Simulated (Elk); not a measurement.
# AgSbTe2: Fourier components of the all-electron density

```
Ag Sb Te
1.0
     4.34897    0.00000    0.00000
     0.00000    4.34897    0.00000
     0.00000    0.00000    6.06079
Ag Sb Te
1 1 2
Direct
  0.50000 0.50000 0.00000
  0.00000 0.00000 0.50000
  0.50000 0.50000 0.50000
  0.00000 0.00000 0.00000
```

Atoms are numbered in the order listed.

Structure from Materials Project entry mp-12359 (possibly hypothetical), not relaxed further.

No spin–orbit coupling, which matters for the heavy atoms here.

Method: DFT, PBE, all-electron APW+lo, Dirac cores, scalar-relativistic bands (Elk 11.2.3 with local patches).

The runs use a Γ-centred 8×8×6 k mesh, Fermi–Dirac smearing of 0.0544 eV, R·Kmax = 8 on the mean sphere radius, lmax = 10, no spin polarisation; no run of a second program bears this one out, and levels, gaps and moments can depend on Elk's basis and start.

|F| is in electrons for the cell listed above (4 atoms), for atoms at rest (no thermal factor, no anomalous dispersion); h k l refer to that cell's reciprocal vectors, one member of each set of equal d and |F|.

```
  h k l  count   d (Å)  sin θ/λ (1/Å)  F modulus (e)
  0 0 1      2  6.0608          0.082           3.39
  1 0 0      4  4.3490          0.115           3.22
 1 0 -1      8  3.5334          0.142           4.82
 1 -1 0      4  3.0752          0.163              ?
  0 0 2      2  3.0304          0.165         171.00
1 -1 -1      8  2.7424          0.182           3.00
 0 1 -2      8  2.4863          0.201           2.97
  0 2 0      4  2.1745          0.230         155.01
1 -1 -2      8  2.1585          0.232         154.60
  0 2 1      8  2.0467          0.244           2.99
  0 0 3      2  2.0203          0.247           3.01
  1 2 0      8  1.9449          0.257           3.03
 1 -2 1     16  1.8519          0.270              ?
  0 1 3      8  1.8322          0.273           4.25
 0 2 -2      8  1.7667          0.283              ?
 1 -1 3      8  1.6885          0.296           3.04
 1 2 -2     16  1.6368          0.305           3.07
  2 2 0      4  1.5376          0.325         135.19
  0 0 4      2  1.5152          0.330         134.25
  2 2 1      8  1.4904          0.335           3.16
```

Q: Fill in the row 1 -1 0.

A: |F| = 171.66 e.

Q: Fill in the row 0 2 -2.

A: |F| = 143.32 e.

Q: Fill in the row 1 -2 1.

A: |F| = 4.24 e.

Q: What is F(000)?

A: The number of electrons in the cell, 202.

Time and hardware: the Elk run behind this (4 atoms in its input) took 3.3 min of wall time on one thread (processor not recorded).
